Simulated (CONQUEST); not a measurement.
Input of a CONQUEST 1.3 run:

The input Conquest_input:

```
IO.Title SnS
IO.Coordinates coords.dat
IO.FractionalAtomicCoords F
IO.Iprint 2
IO.Iprint_init 1
General.NumberOfSpecies 3
General.PseudopotentialType hamann
General.FunctionalType 102
General.DifferentFunctional T
AtomMove.TypeOfRun static
AtomMove.FullStress T
Grid.GridCutoff 120
DM.SolutionMethod diagon
Diag.MPMesh T
Diag.GammaCentred T
Diag.MPMeshX 6
Diag.MPMeshY 6
Diag.MPMeshZ 4
Diag.kT 0.00183747
minE.SCTolerance 1e-6
SC.MaxIters 100
IO.AtomChargeOutput T
Spin.SpinPolarised T
Spin.FixSpin F
SC.LinearMixingFactor 0.3
SC.MaxPulay 8
%block ChemicalSpeciesLabel
1 118.710 Sn_1
2 118.710 Sn_2
3 32.070 S
%endblock
%block Sn_1
Atom.SpinNeUp 6.9500
Atom.SpinNeDn 7.0500
%endblock
%block Sn_2
Atom.SpinNeUp 7.2350
Atom.SpinNeDn 6.7650
%endblock
%block S
Atom.SpinNeUp 3.0000
Atom.SpinNeDn 3.0000
%endblock
```

The input coords.dat:

```
    7.8521690776     0.0000000000     0.0000000000
    0.0000000000     7.8521690776     0.0000000000
    0.0000000000     0.0000000000    11.1046440038
4
  0.0000000000   0.0000000000   5.5523220019 1 T T T
  3.9260845388   3.9260845388   0.0000000000 2 T T T
  0.0000000000   0.0000000000   0.0000000000 3 T T T
  3.9260845388   3.9260845388   5.5523220019 3 T T T
```

Potentials or basis: PseudoDojo NC LDA, DZP, grid cutoff 120 Ha.

Command:

```bash
$ Conquest
```

Task: Predict the band gap on the k mesh.

Result: 0.29 eV.

Task: What does it give for the pressure?

Result: 0.4 GPa.

Task: What does it give for the Mulliken charges?

Result: Sn +0.60; S -0.60 e.

Task: Estimate the net moment.

Result: 0.00 μB per cell.

Stress tensor (GPa, compression positive):
```
0.21 0.00 0.00
0.00 0.21 0.00
0.00 0.00 0.82
```

Caveat: the potentials were made for another functional, which shifts forces and pressure; the box holds several primitive cells, so bands are folded and the points are those of the box's own zone; spin-orbit coupling is left out, which moves the levels of the heavy elements; the basis of atomic orbitals isn't converged, which shifts pressures, moduli and gaps. A k mesh can miss the band edges.

The revPBE single point behind this took 66 s (wall time) on one thread of Intel Xeon Platinum 8488C (Sapphire Rapids). The host was shared with other jobs.
